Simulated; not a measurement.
Take a crystal in which Zr has been replaced by Pd on all its sites, with the cell rescaled by a rough guess (in some cases also distorted within its space group) and nothing relaxed:

```yaml
crystal:
  lattice:
    - [3.93346, 0.00000, 0.00000]
    - [0.00000, 3.93346, 0.00000]
    - [0.00000, 0.00000, 3.93346]
  atoms:
    - { symbol: Pd, position: [0.00000, 0.50000, 0.50000] }
    - { symbol: Pd, position: [0.50000, 0.00000, 0.50000] }
    - { symbol: Pd, position: [0.50000, 0.50000, 0.00000] }
    - { symbol: Tl, position: [0.00000, 0.00000, 0.00000] }
```

Theory: DFT PBE, scalar-relativistic, plane waves, PAW.

Settings: cutoff 420 eV, Γ-centred mesh 10×10×10 on the computed 4-atom cell, Gaussian smearing of 0.10 eV; no spin polarisation.

(1) Will this cell want to expand or contract, and how hard?

(2) Is it a metal on this mesh?

(3) What is its energy against the elements in their standard states?

Spin-orbit coupling is left out, which matters for the bands of heavy elements.

Results:

(1) The pressure is 20.7 GPa (positive in compression), so the cell would expand.

(2) Yes, a band crosses the Fermi level.

(3) -0.069 eV/atom at this unrelaxed geometry, with the elements in the same functional.

Cost: 3 timed runs behind this took 4.8 to 15 s of wall time each, on one thread (processor not recorded). Of these: PBE single point, 15 s. Launch command of the longest: `dft run input.yaml --threads 1 --pin off --max-ram 1331MiB --backend cpu --events-out ev --progress --plain --runs-dir out`. The program was a development build.
